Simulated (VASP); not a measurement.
Set up this calculation in VASP 6.6.1, as the native input.

- Task: relaxation of cell and atoms
- Functional: PBE
- Potentials or basis: VASP PAW PBE potentials, release 64 (Ga, S)
- Cutoff: 300 eV
- k mesh: 3 × 3 × 3
- Occupations: gaussian, width 0.03 eV
- Spin: no spin polarisation
- Further INCAR settings: ALGO = Normal; EDIFF = 1e-06; IBRION = 2; EDIFFG = -0.01; NSW = 90; ISIF = 3

The structure of Ga2S3 lies in POSCAR:

```
Ga2S3
1.0
    5.5535000000     -3.1975000000      0.0000000000
    5.5535000000      3.1975000000      0.0000000000
   -3.6339226554      0.0000000000      6.0074160114
Ga S
4 6
Direct
    0.6397900000      0.4444700000      0.1251200000
    0.4444700000      0.6397900000      0.6251200000
    0.2682000000      0.1323200000      0.1155900000
    0.1323200000      0.2682000000      0.6155900000
    0.9089000000      0.0811000000      0.9838000000
    0.0811000000      0.9089000000      0.4838000000
    0.4303000000      0.2453000000      0.4999000000
    0.2453000000      0.4303000000      0.9999000000
    0.5901000000      0.7581000000      0.0084000000
    0.7581000000      0.5901000000      0.5084000000
```

These files were run (other wordings do the same):

INCAR

```
SYSTEM = Ga2S3
ALGO     = Normal         ! electronic algorithm
EDIFF    = 1E-6           ! SCF threshold, eV
EDIFFG   = -0.01          ! ionic threshold
ENCUT    = 300            ! plane-wave cutoff, eV
GGA      = PE             ! functional
IBRION   = 2              ! ionic algorithm
ISIF     = 3              ! what is computed and relaxed
ISMEAR   = 0              ! smearing method
LASPH    = .TRUE.         ! aspherical terms in the spheres
LCHARG   = .FALSE.        ! write CHGCAR
LREAL    = .FALSE.        ! projectors in reciprocal space
LWAVE    = .FALSE.        ! write WAVECAR
NELM     = 80             ! most SCF steps
NSW      = 90             ! ionic steps
PREC     = Accurate       ! precision mode
SIGMA    = 0.03           ! smearing width, eV
```

KPOINTS

```
k-points
0
G
  3 3 3
  0 0 0
```

Potentials or basis: VASP PAW PBE potentials, release 64 (Ga, S).

The run is started by

```bash
$ cat potpaw_PBE.64/Ga/POTCAR potpaw_PBE.64/S/POTCAR > POTCAR
$ mpirun -np 4 vasp_std > vasp.out
```

It gave:

| Item | Value |
| --- | --- |
| Relaxed volume | 22.80 Å³/atom |
| Relaxed cell | a = 6.576 Å, b = 6.576 Å, c = 7.135 Å, α = 116.62°, β = 116.62°, γ = 59.64° |
| Space group after relaxing (to 0.05 Å) | Cc (No. 9) |
| Energy gained by relaxing | 17.6 meV/atom |
| Ionic steps | 27 |
| Pressure after relaxing | 0.0 GPa |
| Largest force after relaxing | 0.006 eV/Å |
| Band gap on the k mesh | 1.66 eV, direct |

Caveat: the cutoff is under 1.25 times the usual one of these potentials, so pressure, stress and relaxed cells hold a basis-set (Pulay) error.

It took 4.3 min on 4 MPI ranks on Intel(R) Xeon(R) Platinum 8259CL CPU @ 2.50GHz (Skylake/Cascade Lake) (shared host), peak memory 0.15 GiB a rank.
